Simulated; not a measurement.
**TiPt3 as a strained film**

These are results of DFT PBEsol, scalar-relativistic, plane waves, PAW, not measurements. Settings: 420 eV cutoff, 14×14×14 k-mesh, Gaussian smearing of 0.10 eV, no spin polarisation.

The relaxed crystal:

```yaml
crystal:
  lattice:
    - [3.89935, 0.00000, 0.00000]
    - [0.00000, 3.89935, 0.00000]
    - [0.00000, 0.00000, 3.89935]
  atoms:
    - { symbol: Ti, position: [0.00000, 0.00000, 0.00000] }
    - { symbol: Pt, position: [0.00000, 0.50000, 0.50000] }
    - { symbol: Pt, position: [0.50000, 0.00000, 0.50000] }
    - { symbol: Pt, position: [0.50000, 0.50000, 0.00000] }
```

The a-b plane is strained alike in both directions, as on a substrate, while c and the atoms relax within the symmetry that the strain leaves. Stress is positive in compression; energies are free energies at the smearing used, per atom. In a metal the modulus and the response of c depend on the k mesh and the smearing, and in simple metals such as Al they can be off by tens of per cent.

Spin–orbit coupling is left out, which can shift energies with elements as heavy as these.

```csv
strain (%),c (Å),σ in plane (GPa),ΔE (meV/atom)
-4.5,4.0831,22.68,85.15
-3.0,4.0235,13.57,35.17
-1.5,3.9628,6.08,8.25
+0.0,3.8994,0.06,0.00
+1.5,3.8378,-5.14,7.28
+3.0,3.7752,-9.41,27.65
+4.5,3.7108,-12.76,58.50
```

Get the biaxial modulus twice, from the stresses and from the energies of the innermost pair.

From stress: M = −Δσ/Δε = (6.08 − (-5.14)) / 0.030 = 374 GPa. Two in-plane directions each store σε/2, so the energy density is Mε²: M = (mean ΔE)/(V ε²) = 7.77 meV / (14.822 Å³ × 0.015²) × 0.16022 GPa Å³/meV = 373 GPa. The two agree.

How well does Mε², with M from the stresses, predict the outermost points?

70.0 meV predicted against 85.2 computed at -4.5 %; 70.0 meV predicted against 58.5 computed at +4.5 %. Compression costs more than stretching, the usual sign of bonds that stiffen as they shorten.

How does c respond, and up to what thickness can a film with 1 % or 2 % misfit stay coherent on a thick substrate?

c answers with ε_c = −1.07 ε. In an isotropic solid that ratio is 2ν/(1 − ν), so ν = r/(2 + r) = 0.35. A film of thickness h stores Mε²h per area, 37.4 mJ/m² per nm at 1 %. The Matthews–Blakeslee balance for pure edge misfit dislocations, h = b/(8πf(1 + ν)) × (ln(h/b) + 1), with b taken as the in-plane vector a = 3.90 Å, solved by iteration, gives 3.8 nm at f = 1 % and 1.2 nm at 2 %. This is an isotropic estimate in which the moduli cancel; the real Burgers vector, glide system, anisotropy and slow kinetics can shift it by a factor of a few, mostly upward.

Wall-clock times with 4 atoms in the input, where recorded: PBEsol single point, 9.9 s; PBEsol cell relaxation (6 runs), 2.7 to 3.4 min each. They ran on one thread of Arm Neoverse V2. Launch command: `dft run input.yaml --threads 1 --pin off --max-ram 2560MiB --backend cpu --events-out ev --progress --plain --runs-dir out`. The times give a sense of scale, and aren't a controlled comparison. The hosts were shared, so the times are rough. The program was a development build.
